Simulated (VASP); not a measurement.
Cu2O (Cuprite):

```
Cu O
1.0
     4.26000    0.00000    0.00000
     0.00000    4.26000    0.00000
     0.00000    0.00000    4.26000
Cu O
4 2
Direct
  0.75000 0.25000 0.75000
  0.75000 0.75000 0.25000
  0.25000 0.75000 0.75000
  0.25000 0.25000 0.25000
  0.50000 0.50000 0.50000
  0.00000 0.00000 0.00000
```

* Program: VASP 6.6.1
* Task: relaxation of cell and atoms
* Functional: BLYP
* Dispersion: D3
* Potentials or basis: VASP PAW PBE potentials, release 64 (Cu, O)
* Cutoff: 600 eV
* k mesh: 6 × 6 × 6
* Occupations: fermi-dirac, width 0.05 eV
* Spin: no spin polarisation

At the start: pressure 4.5 GPa; volume 12.88 Å³/atom.

Problem. Where does the relaxation end?

Solution. Over 3 steps the energy falls by 7.3 meV/atom and the volume is 13.43 Å³/atom (+4.2 %); space group Pn-3m (No. 224, to 0.05 Å).

Step by step:
```tsv
step	energy change (eV)	largest force (eV/Å)	pressure (GPa)	volume (Å³)
1	0.0000	0.0000	4.48	77.31
2	-0.0416	0.0000	-1.06	81.41
3	-0.0441	0.0000	0.06	80.56
```

Final structure:
```yaml
crystal:
  lattice:
    - [4.31889, 0.00000, 0.00000]
    - [0.00000, 4.31889, 0.00000]
    - [0.00000, 0.00000, 4.31889]
  atoms:
    - { symbol: Cu, position: [0.75000, 0.25000, 0.75000] }
    - { symbol: Cu, position: [0.75000, 0.75000, 0.25000] }
    - { symbol: Cu, position: [0.25000, 0.75000, 0.75000] }
    - { symbol: Cu, position: [0.25000, 0.25000, 0.25000] }
    - { symbol: O, position: [0.50000, 0.50000, 0.50000] }
    - { symbol: O, position: [0.00000, 0.00000, 0.00000] }
```

Caveat: the PAW data sets were made with another functional, which shifts forces and pressure a little.

Cost: the BLYP+D3 cell relaxation behind this (6 atoms in its input) took 3.2 min of wall time on one MPI rank of Intel Xeon Platinum 8559C (Emerald Rapids). Command: `mpirun -np 1 vasp_std > vasp.out`. The host was shared with other jobs, which can slow a run.
